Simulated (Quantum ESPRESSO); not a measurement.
Here is a Quantum ESPRESSO 7.5 calculation.

pw.in

```
&CONTROL
  calculation = 'scf'
  prefix = 'pwscf'
  outdir = './tmp'
  pseudo_dir = './pseudo'
  tprnfor = .true.
  disk_io = 'low'
/
&SYSTEM
  ibrav = 0
  celldm(1) = 8
  nat = 2
  ntyp = 2
  ecutwfc = 70
  nbnd = 29
  input_dft = 'r2scan'
  occupations = 'smearing'
  smearing = 'fd'
  degauss = 0.00367493
  nspin = 2
  starting_magnetization(1) = 0
  starting_magnetization(2) = 0.0556
  nosym = .true.
/
&ELECTRONS
  conv_thr = 1d-08
  electron_maxstep = 120
  mixing_beta = 0.3
/
ATOMIC_SPECIES
Pt   195.0840 Pt_ONCV_PBE-1.2.upf
Ni    58.6934 Ni_ONCV_PBE-1.2.upf
CELL_PARAMETERS alat
  0.6401305031342   0.0000000000000   0.0000000000000
  0.0000000000000   0.6401305031342   0.0000000000000
  0.0000000000000   0.0000000000000   0.8452555982839
ATOMIC_POSITIONS crystal
Pt     0.0000000000    0.0000000000    0.0000000000
Ni     0.5000000000    0.5000000000    0.5000000000
K_POINTS automatic
6 6 5 0 0 0
```

Contents of pp_density.in:

```
&INPUTPP
  prefix = 'pwscf'
  outdir = './tmp'
  filplot = 'density.dat'
  plot_num = 0
/
&PLOT
  nfile = 1
  filepp(1) = 'density.dat'
  iflag = 3
  output_format = 6
  fileout = 'density.cube'
/
```

File pp_potential.in:

```
&INPUTPP
  prefix = 'pwscf'
  outdir = './tmp'
  filplot = 'potential.dat'
  plot_num = 11
/
&PLOT
  nfile = 1
  filepp(1) = 'potential.dat'
  iflag = 3
  output_format = 6
  fileout = 'potential.cube'
/
```

File pp_spin.in:

```
&INPUTPP
  prefix = 'pwscf'
  outdir = './tmp'
  filplot = 'spin.dat'
  plot_num = 6
/
&PLOT
  nfile = 1
  filepp(1) = 'spin.dat'
  iflag = 3
  output_format = 6
  fileout = 'spin.cube'
/
```

File pp_elf.in:

```
&INPUTPP
  prefix = 'pwscf'
  outdir = './tmp'
  filplot = 'elf.dat'
  plot_num = 8
/
&PLOT
  nfile = 1
  filepp(1) = 'elf.dat'
  iflag = 3
  output_format = 6
  fileout = 'elf.cube'
/
```

File bands.in:

```
&CONTROL
  calculation = 'bands'
  prefix = 'pwscf'
  outdir = './tmp'
  pseudo_dir = './pseudo'
  disk_io = 'low'
  verbosity = 'high'
/
&SYSTEM
  ibrav = 0
  celldm(1) = 8
  nat = 2
  ntyp = 2
  ecutwfc = 70
  nbnd = 29
  input_dft = 'r2scan'
  occupations = 'smearing'
  smearing = 'fd'
  degauss = 0.00367493
  nspin = 2
  starting_magnetization(1) = 0
  starting_magnetization(2) = 0.0556
  nosym = .true.
/
&ELECTRONS
  conv_thr = 1d-08
  electron_maxstep = 120
  mixing_beta = 0.3
  diago_full_acc = .true.
  startingwfc = 'random'
/
ATOMIC_SPECIES
Pt   195.0840 Pt_ONCV_PBE-1.2.upf
Ni    58.6934 Ni_ONCV_PBE-1.2.upf
CELL_PARAMETERS alat
  0.6401305031342   0.0000000000000   0.0000000000000
  0.0000000000000   0.6401305031342   0.0000000000000
  0.0000000000000   0.0000000000000   0.8452555982839
ATOMIC_POSITIONS crystal
Pt     0.0000000000    0.0000000000    0.0000000000
Ni     0.5000000000    0.5000000000    0.5000000000
K_POINTS crystal
60
 0.0000000000  0.0000000000  0.0000000000 1
 0.0000000000  0.0833333333  0.0000000000 1
 0.0000000000  0.1666666667  0.0000000000 1
 0.0000000000  0.2500000000  0.0000000000 1
 0.0000000000  0.3333333333  0.0000000000 1
 0.0000000000  0.4166666667  0.0000000000 1
 0.0000000000  0.5000000000  0.0000000000 1
 0.0833333333  0.5000000000  0.0000000000 1
 0.1666666667  0.5000000000  0.0000000000 1
 0.2500000000  0.5000000000  0.0000000000 1
 0.3333333333  0.5000000000  0.0000000000 1
 0.4166666667  0.5000000000  0.0000000000 1
 0.5000000000  0.5000000000  0.0000000000 1
 0.4444444444  0.4444444444  0.0000000000 1
 0.3888888889  0.3888888889  0.0000000000 1
 0.3333333333  0.3333333333  0.0000000000 1
 0.2777777778  0.2777777778  0.0000000000 1
 0.2222222222  0.2222222222  0.0000000000 1
 0.1666666667  0.1666666667  0.0000000000 1
 0.1111111111  0.1111111111  0.0000000000 1
 0.0555555556  0.0555555556  0.0000000000 1
 0.0000000000  0.0000000000  0.0000000000 1
 0.0000000000  0.0000000000  0.1250000000 1
 0.0000000000  0.0000000000  0.2500000000 1
 0.0000000000  0.0000000000  0.3750000000 1
 0.0000000000  0.0000000000  0.5000000000 1
 0.0000000000  0.0833333333  0.5000000000 1
 0.0000000000  0.1666666667  0.5000000000 1
 0.0000000000  0.2500000000  0.5000000000 1
 0.0000000000  0.3333333333  0.5000000000 1
 0.0000000000  0.4166666667  0.5000000000 1
 0.0000000000  0.5000000000  0.5000000000 1
 0.0833333333  0.5000000000  0.5000000000 1
 0.1666666667  0.5000000000  0.5000000000 1
 0.2500000000  0.5000000000  0.5000000000 1
 0.3333333333  0.5000000000  0.5000000000 1
 0.4166666667  0.5000000000  0.5000000000 1
 0.5000000000  0.5000000000  0.5000000000 1
 0.4500000000  0.4500000000  0.5000000000 1
 0.4000000000  0.4000000000  0.5000000000 1
 0.3500000000  0.3500000000  0.5000000000 1
 0.3000000000  0.3000000000  0.5000000000 1
 0.2500000000  0.2500000000  0.5000000000 1
 0.2000000000  0.2000000000  0.5000000000 1
 0.1500000000  0.1500000000  0.5000000000 1
 0.1000000000  0.1000000000  0.5000000000 1
 0.0500000000  0.0500000000  0.5000000000 1
 0.0000000000  0.0000000000  0.5000000000 1
 0.0000000000  0.5000000000  0.0000000000 1
 0.0000000000  0.5000000000  0.1000000000 1
 0.0000000000  0.5000000000  0.2000000000 1
 0.0000000000  0.5000000000  0.3000000000 1
 0.0000000000  0.5000000000  0.4000000000 1
 0.0000000000  0.5000000000  0.5000000000 1
 0.5000000000  0.5000000000  0.0000000000 1
 0.5000000000  0.5000000000  0.1000000000 1
 0.5000000000  0.5000000000  0.2000000000 1
 0.5000000000  0.5000000000  0.3000000000 1
 0.5000000000  0.5000000000  0.4000000000 1
 0.5000000000  0.5000000000  0.5000000000 1
```

Potentials or basis: SG15 PBE 1.2.

Run with:

```sh
$ OMP_NUM_THREADS=1 pw.x -in pw.in > pw.out
$ OMP_NUM_THREADS=1 pp.x -in pp_density.in > pp_density.out
$ OMP_NUM_THREADS=1 pp.x -in pp_potential.in > pp_potential.out
$ OMP_NUM_THREADS=1 pp.x -in pp_spin.in > pp_spin.out
$ OMP_NUM_THREADS=1 pp.x -in pp_elf.in > pp_elf.out
$ OMP_NUM_THREADS=1 pw.x -in bands.in > bands.out
```

Task: Estimate the net moment.

Result: 1.16 μB per cell.

Task: What does it give for the absolute moment?

Result: 1.36 μB per cell.

Task: What does it give for the site moments?

Result: Pt +0.41; Ni +0.83 μB.

Levels at the corners of the path, in eV from the Fermi level:
Spin up:
```
point  band 15  band 16  band 17  band 18  band 19  band 20  band 21  band 22
    Γ    -2.04    -1.39    -0.44    -0.44    -0.40     3.30    11.33    12.37
    X    -2.78    -2.24    -2.23    -1.65     0.14     2.38    11.56    11.67
    M    -0.53    -0.53    -0.40     0.78     1.85     1.85     8.04    10.44
    Γ    -2.04    -1.39    -0.44    -0.44    -0.40     3.30    11.33    12.37
    Z    -2.38    -2.28    -2.28    -1.98    -1.68    -0.81    16.40    17.11
    R    -1.06    -0.86    -0.36    -0.36    -0.19    -0.12     5.07     7.46
    A    -1.75    -1.51    -1.05     0.78     7.35     7.35     7.80     8.80
    Z    -2.38    -2.28    -2.28    -1.98    -1.68    -0.81    16.40    17.11
    X    -2.78    -2.24    -2.23    -1.65     0.14     2.38    11.56    11.67
    R    -1.06    -0.86    -0.36    -0.36    -0.19    -0.12     5.07     7.46
    M    -0.53    -0.53    -0.40     0.78     1.85     1.85     8.04    10.44
    A    -1.75    -1.51    -1.05     0.78     7.35     7.35     7.80     8.80
```
Spin down:
| point | band 13 | band 14 | band 15 | band 16 | band 17 | band 18 | band 19 | band 20 | band 21 | band 22 |
| --- | --- | --- | --- | --- | --- | --- | --- | --- | --- | --- |
| Γ | -2.51 | -1.73 | -1.10 | -0.74 | 0.36 | 0.83 | 0.83 | 3.13 | 11.62 | 12.34 |
| X | -2.43 | -2.19 | -1.88 | -1.05 | -1.04 | -0.57 | 0.78 | 2.74 | 11.70 | 11.93 |
| M | -0.24 | -0.11 | 0.47 | 0.90 | 0.90 | 1.31 | 1.65 | 1.65 | 8.42 | 10.70 |
| Γ | -2.51 | -1.73 | -1.10 | -0.74 | 0.36 | 0.83 | 0.83 | 3.13 | 11.62 | 12.34 |
| Z | -2.19 | -1.74 | -1.74 | -1.37 | -0.77 | -0.77 | -0.40 | -0.38 | 16.45 | 17.16 |
| R | -2.63 | -1.73 | -0.38 | -0.26 | -0.21 | 0.49 | 0.55 | 0.65 | 5.67 | 7.82 |
| A | -2.09 | -2.09 | -1.17 | -1.05 | -0.10 | 1.32 | 7.61 | 7.61 | 7.92 | 9.13 |
| Z | -2.19 | -1.74 | -1.74 | -1.37 | -0.77 | -0.77 | -0.40 | -0.38 | 16.45 | 17.16 |
| X | -2.43 | -2.19 | -1.88 | -1.05 | -1.04 | -0.57 | 0.78 | 2.74 | 11.70 | 11.93 |
| R | -2.63 | -1.73 | -0.38 | -0.26 | -0.21 | 0.49 | 0.55 | 0.65 | 5.67 | 7.82 |
| M | -0.24 | -0.11 | 0.47 | 0.90 | 0.90 | 1.31 | 1.65 | 1.65 | 8.42 | 10.70 |
| A | -2.09 | -2.09 | -1.17 | -1.05 | -0.10 | 1.32 | 7.61 | 7.61 | 7.92 | 9.13 |

Caveat: the k mesh is coarse (spacing up to 0.39 Å⁻¹), so the values aren't converged; spin-orbit coupling is left out, which moves the levels of the heavy elements.

The r2SCAN band structure behind this (2 atoms in its input) needed 15 min of wall time on one thread of Arm Neoverse V1. The host was shared, so the time is rough.
